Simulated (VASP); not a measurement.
# ZrSiO4 (Zircon) (I4_1/amd) in VASP: a series of runs

Runs on ZrSiO4 (Zircon). Level: LDA. Tasks: relaxation of cell and atoms.

All numbers are computed with VASP 6.6.1; they aren't measurements. Logs are shortened: lines on timing, memory, paths and dates and some standing lists are left out, and cuts for length are marked.

## Step 1: The crystal as given

Symmetry: I4_1/amd, No. 141, tetragonal system. The conventional cell has a = 6.607 Å, b = 6.607 Å, c = 5.982 Å, α = 90.00°, β = 90.00°, γ = 90.00°. Zr (site symmetry -4m2) has 8 O at 2.13 to 2.27 Å as nearest neighbours. Si (site symmetry -4m2) is surrounded by 4 O at 1.62 Å. Around O (site symmetry m) lie 1 Si at 1.62 Å.

## Step 2: Relaxation of cell and atoms, LDA, target pressure 8.46 GPa, at which the enthalpy is minimised

The input, INCAR:

```
  PREC = Accurate
  ENCUT = 600
  EDIFF = 1E-6
  ISMEAR = 0
  SIGMA = 0.03
  LREAL = F
  LASPH = T
  NELM = 80
  ALGO = Normal
  ISIF = 3
  LWAVE = F
  LCHARG = F
  GGA = CA
  IBRION = 2
  NSW = 90
  EDIFFG = -0.01
  PSTRESS = 84.6
  KPAR = 4
```

The input, KPOINTS:

```
Automatic mesh
0
Gamma
  6 6 6
```

The input, POSCAR:

```
ZrSiO4
1.0
   -3.3035000000      3.3035000000      2.9910000000
    3.3035000000     -3.3035000000      2.9910000000
    3.3035000000      3.3035000000     -2.9910000000
Zr Si O
2 2 8
Direct
    0.7500000000      0.2500000000      0.5000000000
    0.0000000000      0.0000000000      0.0000000000
    0.2500000000      0.7500000000      0.5000000000
    0.5000000000      0.5000000000      0.0000000000
    0.1364000000      0.3203000000      0.8161000000
    0.0703000000      0.7542000000      0.6839000000
    0.5042000000      0.3203000000      0.1839000000
    0.0703000000      0.3864000000      0.3161000000
    0.6136000000      0.9297000000      0.6839000000
    0.6797000000      0.8636000000      0.1839000000
    0.2458000000      0.9297000000      0.3161000000
    0.6797000000      0.4958000000      0.8161000000
```

Potentials or basis: VASP PAW LDA potentials, release 64 (Zr_sv, Si, O).

Command:

```
> cat potpaw_LDA.64/Zr_sv/POTCAR potpaw_LDA.64/Si/POTCAR potpaw_LDA.64/O/POTCAR > POTCAR
> mpirun -np 4 vasp_std > vasp.out
```

OUTCAR:

```text
PREC = Accurate
   ENCUT = 600
   EDIFF = 1E-6
   ISMEAR = 0
   LREAL = F
   LASPH = T
   NELM = 80
   ISIF = 3
   GGA = CA
   IBRION = 2
   NSW = 90
   EDIFFG = -0.01
   PSTRESS = 84.6

 ion  position               nearest neighbor table
   1  0.750  0.250  0.500-   5 2.13  10 2.13   7 2.13  12 2.13   6 2.27  11 2.27   9 2.27   8 2.27
                             3 2.99   3 2.99   2 3.63   2 3.63   2 3.63   2 3.63
   2  0.000  0.000  0.000-   8 2.13   9 2.13   6 2.13  11 2.13   7 2.27  12 2.27   5 2.27  10 2.27
                             4 2.99   4 2.99   1 3.63   1 3.63   1 3.63   1 3.63
   3  0.250  0.750  0.500-   6 1.62  11 1.62   9 1.62   8 1.62   1 2.99   1 2.99
   4  0.500  0.500  0.000-   7 1.62  12 1.62  10 1.62   5 1.62   2 2.99   2 2.99
   5  0.136  0.320  0.816-   4 1.62   1 2.13   2 2.27
   6  0.070  0.754  0.684-   3 1.62   2 2.13   1 2.27
   7  0.504  0.320  0.184-   4 1.62   1 2.13   2 2.27
   8  0.070  0.386  0.316-   3 1.62   2 2.13   1 2.27
   9  0.614  0.930  0.684-   3 1.62   2 2.13   1 2.27
  10  0.680  0.864  0.184-   4 1.62   1 2.13   2 2.27
  11  0.246  0.930  0.316-   3 1.62   2 2.13   1 2.27
  12  0.680  0.496  0.816-   4 1.62   1 2.13   2 2.27

  LATTYP: Found a body centered tetragonal cell.
 ALAT       =     6.6070000000
 C/A-ratio  =     0.9054033601

  Lattice vectors:

 A1 = (  -3.3035000000,   3.3035000000,   2.9910000000)
 A2 = (   3.3035000000,  -3.3035000000,   2.9910000000)
 A3 = (   3.3035000000,   3.3035000000,  -2.9910000000)

Analysis of symmetry for initial positions (statically):
=====================================================================
 Subroutine PRICEL returns:
 Original cell was already a primitive cell.

 Routine SETGRP: Setting up the symmetry group for a
 body centered tetragonal supercell.

 Subroutine GETGRP returns: Found 16 space group operations
 (whereof  8 operations were pure point group operations)
 out of a pool of 16 trial point group operations.

The static configuration has the point symmetry D_2d.
 The point group associated with its full space group is D_4h.

Analysis of symmetry for dynamics (positions and initial velocities):
=====================================================================
 Subroutine PRICEL returns:
 Original cell was already a primitive cell.

 Routine SETGRP: Setting up the symmetry group for a
 body centered tetragonal supercell.

 Subroutine GETGRP returns: Found 16 space group operations
 (whereof  8 operations were pure point group operations)
 out of a pool of 16 trial point group operations.

The dynamic configuration has the point symmetry D_2d.
 The point group associated with its full space group is D_4h.

 Subroutine INISYM returns: Found 16 space group operations
 (whereof  8 operations are pure point group operations),
 and found     1 'primitive' translations

----------------------------------------------------------------------------------------

                                     Primitive cell

  volume of cell :     130.5645

  direct lattice vectors                    reciprocal lattice vectors
    -3.303500000  3.303500000  2.991000000     0.000000000  0.151354624  0.167168171
     3.303500000 -3.303500000  2.991000000     0.151354624  0.000000000  0.167168171
     3.303500000  3.303500000 -2.991000000     0.151354624  0.151354624  0.000000000

  length of vectors
     5.547279108  5.547279108  5.547279108     0.225507028  0.225507028  0.214047762

  position of ions in fractional coordinates (direct lattice)
     0.750000000  0.250000000  0.500000000
     0.000000000  0.000000000  0.000000000
     0.250000000  0.750000000  0.500000000
     0.500000000  0.500000000  0.000000000
     0.136400000  0.320300000  0.816100000
     0.070300000  0.754200000  0.683900000
     0.504200000  0.320300000  0.183900000
     0.070300000  0.386400000  0.316100000
     0.613600000  0.929700000  0.683900000
     0.679700000  0.863600000  0.183900000
     0.245800000  0.929700000  0.316100000
     0.679700000  0.495800000  0.816100000

  ion indices of the primitive-cell ions
   primitive index   ion index
                 1           1
[... 25 lines left out ...]
     0.025225771  0.025225771  0.000000000     0.000000000  0.000000000  0.166666667

  Length of vectors
     0.037584505  0.037584505  0.035674627

  Shift w.r.t. Gamma in fractional coordinates (k-lattice)
     0.000000000  0.000000000  0.000000000

 Subroutine IBZKPT returns following result:
 ===========================================

 Found     30 irreducible k-points:

 Following reciprocal coordinates:
            Coordinates               Weight
  0.000000  0.000000  0.000000      1.000000
  0.166667  0.000000  0.000000      8.000000
  0.333333  0.000000  0.000000      8.000000
  0.500000  0.000000  0.000000      4.000000
  0.166667  0.166667  0.000000      8.000000
  0.333333  0.166667 -0.000000     16.000000
[... 16 lines left out ...]
 -0.333333 -0.333333  0.166667      8.000000
 -0.166667 -0.333333  0.166667      8.000000
 [... further k-points ...]
   k-points           NKPTS =     30   k-points in BZ     NKDIM =     30   number of bands    NBANDS=     48
   number of dos      NEDOS =    301   number of ions     NIONS =     12
   total plane-waves  NPLWV = 110592
   dimension x,y,z NGX =    48 NGY =   48 NGZ =   48
   dimension x,y,z NGXF=    96 NGYF=   96 NGZF=   96
   ions per type =               2   2   8
   NGX,Y,Z   is equivalent  to a cutoff of  14.39, 14.39, 14.39 a.u.
   NGXF,Y,Z  is equivalent  to a cutoff of  28.77, 28.77, 28.77 a.u.
 SYSTEM =  unknown system
   PREC   = accura    normal or accurate (medium, high low for compatibility)
   ISTART =      0    job   : 0-new  1-cont  2-samecut
   ICHARG =      2    charge: 1-file 2-atom 10-const
   ISPIN  =      1    spin polarized calculation?
   LNONCOLLINEAR =      F non collinear calculations
   LSORBIT =      F    spin-orbit coupling
   LASPH  =      T    aspherical Exc in radial PAW
   ENCUT  =  600.0 eV  44.10 Ry    6.64 a.u.  11.08 11.08 11.08*2*pi/ulx,y,z
   NELM   =     80;   NELMIN=  2; NELMDL= -5     # of ELM steps
   EDIFF  = 0.1E-05   stopping-criterion for ELM
   LREAL  =      F    real-space projection
   EDIFFG = -.1E-01   stopping-criterion for IOM
   NSW    =     90    number of steps for IOM
   IBRION =      2    ionic relax: 0-MD 1-quasi-New 2-CG
   NFREE  =      1    steps in history (QN), initial steepest desc. (CG)
   ISIF   =      3    stress and relaxation
   ISYM   =      2    0-nonsym 1-usesym 2-fastsym
   POTIM  = 0.5000    time-step for ionic-motion
   TEBEG  =    0.0;   TEEND  =   0.0 temperature during run
   PSTRESS=   84.6 pullay stress
   NELECT =      80.0000    total number of electrons
   NUPDOWN=      -1.0000    fix difference up-down
   EMIN   =  10.00;   EMAX   =-10.00  energy-range for DOS
   EFERMI =   0.00;   METHOD = LEGACY
   ISMEAR =     0;   SIGMA  =   0.03  broadening in eV -4-tet -1-fermi 0-gaus
   EFERMI_NEDOS =   21; number of points for ismear=-14 and -15
   IALGO  =     38    algorithm
   IMIX   =      4    mixing-type and parameters
     AMIX     =   0.40;   BMIX     =  1.00
     AMIX_MAG =   1.60;   BMIX_MAG =  1.00
  volume/ion in A,a.u.               =      10.88        73.42
  Fermi-wavevector in a.u.,A,eV,Ry     =   1.390475  2.627617 26.305782  1.933420
  Thomas-Fermi vector in A             =   2.514406
   LORBIT       =      0    0 simple, 1 ext, 2 COOP (PROOUT), +10 PAW based schemes
   GGA     = CA    functional components
   LHFCALC =     F    Hartree Fock is set to
   AEXX    =    0.0000 exact exchange contribution
   IVDW    =     0    specifies the selected vdW correction
   LEPSILON=     F    determine dielectric tensor
   LRPA    =     F    only Hartree local field effects (RPA)
 conjugate gradient relaxation of ions
 non-spin polarized calculation
 Gauss-broadening in eV      SIGMA  =   0.03
  energy-cutoff  :      600.00
  volume of cell :      130.56
 maximum number of plane-waves:      4392
 NGX is ok and might be reduce to    48
   NGX = 23   NGY = 23   NGZ = 23

--------------------------------------- Ionic step        1  -------------------------------------------

 number of electron      80.0000006 magnetization

 Free energy of the ion-electron system (eV)
  ---------------------------------------------------
  ext. energy  EPLUGINS =         0.00000000
  ---------------------------------------------------
  free energy    TOTEN  =      -115.50737705 eV

  energy without entropy =     -115.50737705  energy(sigma->0) =     -115.50737705

------------------------ aborting loop because EDIFF is reached ----------------------------------------

  FORCE on cell =-STRESS in cart. coord.  units (eV):
  Direction    XX          YY          ZZ          XY          YZ          ZX
  --------------------------------------------------------------------------------------
  -------------------------------------------------------------------------------------
  Total       -3.2642610     -3.2642610     -3.6385299      0.0000000      0.0000000      0.0000000
  in kB      -40.0562627    -40.0562627    -44.6489759      0.0000000      0.0000000      0.0000000
  external PRESSURE =    -126.1871671 kB  Pullay stress =      84.6000000 kB
[... 127 lines left out ...]
  energy  without entropy=     -115.4440654780  energy(sigma->0) =     -115.44406548

  enthalpy is  TOTEN    =      -108.8908829699 eV   P V=        6.5531825081

[... ionic steps 4 to 10 ...]

--------------------------------------- Ionic step       11  -------------------------------------------

 number of electron      80.0000010 magnetization

------------------------ aborting loop because EDIFF is reached ----------------------------------------
[... 91 lines left out ...]
--------------------------------------- Ionic step       13  -------------------------------------------

 number of electron      80.0000010 magnetization

 Free energy of the ion-electron system (eV)
  ---------------------------------------------------
  ext. energy  EPLUGINS =         0.00000000
  ---------------------------------------------------
  free energy    TOTEN  =      -115.44501067 eV

  energy without entropy =     -115.44501067  energy(sigma->0) =     -115.44501067

 E-fermi :   5.2840     XC(G=0): -11.8200

 val. band max:        5.0656658374   @ k =   0.0000   0.0000   0.0000
 cond. band min:      10.0300443432   @ k =   0.3333   0.1667   0.1667
 fundamental gap:      4.9643785058
 Fermi energy:         5.2839743020

 k-point     1 :       0.0000    0.0000    0.0000
  band No.  band energies     occupation
      1     -41.7608      2.00000
      2     -41.7199      2.00000
      3     -20.4021      2.00000
      4     -20.4021      2.00000
      5     -20.2208      2.00000
      6     -20.1557      2.00000
[... 1213 lines left out ...]
     47      12.7394      0.00000
     48      12.8086      0.00000

 [... further k-points ...]

------------------------ aborting loop because EDIFF is reached ----------------------------------------

  FORCE on cell =-STRESS in cart. coord.  units (eV):
  Direction    XX          YY          ZZ          XY          YZ          ZX
  --------------------------------------------------------------------------------------
  -------------------------------------------------------------------------------------
  Total        6.5336895      6.5336895      6.5422963      0.0000000      0.0000000      0.0000000
  in kB       84.5581403     84.5581403     84.6695284      0.0000000      0.0000000      0.0000000
  external PRESSURE =      -0.0047303 kB  Pullay stress =      84.6000000 kB
[... 31 lines left out ...]
  energy  without entropy=     -115.4450106674  energy(sigma->0) =     -115.44501067

  enthalpy is  TOTEN    =      -108.9080867567 eV   P V=        6.5369239106

 reached required accuracy - stopping structural energy minimisation
```

It took 3.8 min on 4 MPI ranks of Intel Xeon 6975P-C (Granite Rapids), shared host; peak memory 0.41 GiB.

Results:

| Quantity | Value |
| --- | --- |
| Free energy | -115.4450 eV |
| Relaxed volume | 10.32 Å³/atom |
| Relaxed cell | a = 5.449 Å, b = 5.449 Å, c = 5.449 Å, α = 107.02°, β = 107.02°, γ = 114.50° |
| Space group after relaxing (to 0.05 Å) | I4_1/amd (No. 141) |
| Energy change on relaxing (the enthalpy is what falls) | +5.2 meV/atom |
| Ionic steps | 13 |
| Pressure after relaxing | 8.5 GPa |
| Largest force after relaxing | 0.004 eV/Å |
| Band gap on the k mesh | 4.96 eV, indirect (least direct gap 5.29 eV) |

Forces on the atoms (eV/Å):
```
Zr   0.000  0.000  0.000
Zr   0.000  0.000  0.000
Si   0.000  0.000  0.000
Si   0.000  0.000  0.000
O    0.000 -0.002 -0.003
O    0.002  0.000 -0.003
O    0.000  0.002 -0.003
O   -0.002  0.000 -0.003
O    0.000  0.002  0.003
O    0.002  0.000  0.003
O    0.000 -0.002  0.003
O   -0.002  0.000  0.003
```

The path:
| step | energy change (eV) | largest force (eV/Å) | pressure (GPa) | volume (Å³) |
| --- | --- | --- | --- | --- |
| 1 | 0.0000 | 0.3087 | -4.16 | 130.56 |
| 2 | 1.1783 | 0.6318 | 33.40 | 115.03 |
| 3 | 0.0633 | 0.4567 | 8.66 | 124.11 |
| 4 | 0.0702 | 0.4594 | 8.96 | 123.97 |
| 5 | 0.1114 | 0.7422 | 8.06 | 123.59 |
| 6 | 0.0627 | 0.0503 | 8.54 | 123.82 |
| 7 | 0.0578 | 0.0293 | 8.30 | 123.89 |
| 8 | 0.0560 | 0.0189 | 8.19 | 123.92 |
| 9 | 0.0688 | 0.0275 | 8.75 | 123.68 |
| 10 | 0.0629 | 0.0182 | 8.51 | 123.79 |
| 11 | 0.0633 | 0.0129 | 8.48 | 123.78 |
| 12 | 0.0633 | 0.0108 | 8.48 | 123.78 |
| 13 | 0.0624 | 0.0036 | 8.46 | 123.80 |

Final structure:
```xyz
12
Lattice="-3.2404 3.2404 2.9475 3.2404 -3.2404 2.9475 3.2404 3.2404 -2.9475" Properties=species:S:1:pos:R:3 pbc="T T T"
Zr    0.0000    3.2404    1.4738
Zr   -3.2404    3.2404    2.9475
Si    3.2404    0.0000    1.4738
Si    0.0000    0.0000    2.9475
O     3.2404    2.0357   -1.0639
O     4.4450    0.0000    0.4099
O     0.0000    1.2047    1.8836
O     2.0357    0.0000    0.4099
O     3.2404    1.2047    2.5377
O     1.2047    0.0000    4.0114
O     3.2404   -1.2047    2.5377
O     2.0357    3.2404    1.0639
```

Caveat: the cell is relaxed towards a set pressure, so the enthalpy falls and the energy may rise.

(Part 1 of 2 ends here.)
